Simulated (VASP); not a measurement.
A run of VASP 6.6.1:

File INCAR:

```
SYSTEM = SiO2
ALGO = Normal ; EDIFF = 1E-8
ENCUT = 600 ; GGA = CA
ISIF = 2 ; ISMEAR = 0
KPAR = 4 ; LASPH = .True.
LCHARG = .False. ; LEPSILON = .True.
LREAL = .False. ; LWAVE = .False.
NELM = 80 ; PREC = Accurate
SIGMA = 0.03
```

File KPOINTS:

```
k-points
0
Gamma
  9 9 7
  0 0 0
```

The input POSCAR:

```
SiO2                                    
1.0
    4.8612336905     -0.0000000000     -0.0000000000
   -2.4306168453      4.2099518698      0.0000000000
   -0.0000000000     -0.0000000000      5.3644203704
  Si              O             
     3     6
Direct
     0.5363974159335517    0.0000000000000000    0.3333333332999970
     0.0000000000000000    0.5363974159335517    0.6666666667000030
     0.4636025840664482    0.4636025840664482    0.0000000000000000
     0.1332623209588890    0.4109910678938534    0.8888293337634244
     0.5890089321061466    0.7222712530650356    0.2221626670634215
     0.2777287469349642    0.8667376790411110    0.5554960004634274
     0.4109910678938534    0.1332623209588890    0.1111706662365756
     0.7222712530650356    0.5890089321061466    0.7778373329365785
     0.8667376790411110    0.2777287469349642    0.4445039995365727
```

Potentials or basis: VASP PAW LDA potentials, release 64 (Si, O).

Launch:

```bash
$ cat potpaw_LDA.64/Si/POTCAR potpaw_LDA.64/O/POTCAR > POTCAR
$ mpirun -np 4 vasp_std > vasp.out
```

Hardware: 4 MPI ranks on AMD EPYC 9R45 96-Core Processor (Zen 5) (shared host).

**Question.** Estimate the wall time of this run.

**Answer.** It took 13 min on 4 MPI ranks on AMD EPYC 9R45 96-Core Processor (Zen 5), with other jobs on the host, peak memory 1.9 GiB a rank. Counts: scf iterations 122, k points 69.
